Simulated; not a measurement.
# Two states of MgCrF$_{6}$

```
Cr F Mg
1.0
     2.51897    1.45433    4.33534
    -2.51897    1.45433    4.33534
     0.00000   -2.90865    4.33534
Cr F Mg
1 6 1
Direct
  0.00000 0.00000 0.00000
  0.24500 0.65500 0.86000
  0.86000 0.24500 0.65500
  0.65500 0.86000 0.24500
  0.75500 0.34500 0.14000
  0.14000 0.75500 0.34500
  0.34500 0.14000 0.75500
  0.50000 0.50000 0.50000
```

Method: r2SCAN, with U_eff = 4.06 eV on Cr d (all-electron-ortho-atomic projectors); PAW, plane waves to 500 eV, 4×4×4 Γ-centred mesh, fermi-dirac occupations (width 0.0134 eV), atoms fixed.

State A: Cr1 up (collinear spin). State B: no moments (no spin polarisation).

Question: Compare the two self-consistent states.

Answer: State A is lower by 279.0 meV an atom at zero smearing.

| state | free energy (meV/atom) | largest moment in a small sphere (μB) | net moment (μB/cell) | gap on mesh (eV) | pressure (GPa) | largest force (eV/Å) |
| --- | --- | --- | --- | --- | --- | --- |
| A | 0.0 | 1.70 | 2.00 | 1.83 | 1.9 | 0.46 |
| B | 279.0 | 0.00 | 0.00 | 1.41 | 1.3 | 0.92 |

Origin: a database entry at a rescaled volume. Caveats: the state breaks the symmetry of the cell.

Timing: two timed runs behind this (inputs of 8 atoms) needed 1.9 min of wall time each, on one thread (processor not recorded). The program was a development build.
